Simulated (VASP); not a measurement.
Set up this calculation in VASP 6.6.1, as the native input.

```
Task                   : single point
Functional             : PBE
Potentials or basis    : VASP PAW PBE potentials, release 64 (Hf_pv, Te, Ge_d)
Cutoff                 : 520 eV
k mesh                 : 7 × 7 × 3
Occupations            : fermi-dirac, width 0.05 eV
Spin                   : no spin polarisation
Further INCAR settings : ALGO = Normal; EDIFF = 1e-07; NBANDS = 39
```

The structure of HfGeTe lies in POSCAR:

```
HfGeTe
1.0
    3.8700000000      0.0000000000      0.0000000000
    0.0000000000      3.8700000000      0.0000000000
    0.0000000000      0.0000000000      8.5000000000
Hf Te Ge
2 2 2
Direct
    0.5000000000      0.0000000000      0.7590000000
    0.0000000000      0.5000000000      0.2410000000
    0.5000000000      0.0000000000      0.3800000000
    0.0000000000      0.5000000000      0.6200000000
    0.5000000000      0.5000000000      0.0000000000
    0.0000000000      0.0000000000      0.0000000000
```

One way to write it, as run:

INCAR

```
  PREC = Accurate
  ENCUT = 520
  EDIFF = 1E-7
  ISMEAR = -1
  SIGMA = 0.05
  LREAL = False
  LASPH = True
  NELM = 80
  ALGO = Normal
  ISIF = 2
  LWAVE = False
  LCHARG = False
  GGA = PE
  NBANDS = 39
```

KPOINTS

```
Automatic mesh
0
Gamma
  7 7 3
```

Potentials or basis: VASP PAW PBE potentials, release 64 (Hf_pv, Te, Ge_d).

The run is started by

```sh
$ cat potpaw_PBE.64/Hf_pv/POTCAR potpaw_PBE.64/Te/POTCAR potpaw_PBE.64/Ge_d/POTCAR > POTCAR
$ mpirun -np 1 vasp_std > vasp.out
```

It gave:

```json
{
 "Pressure": "2.1 GPa",
 "Largest force": "0.724 eV/Å",
 "Band gap on the k mesh": "none (metal or under the smearing width)"
}
```

Wall time 2.7 min on 1 thread of AMD EPYC 7R13 Processor (Zen 3), with other jobs on the host, peak memory 0.25 GiB.
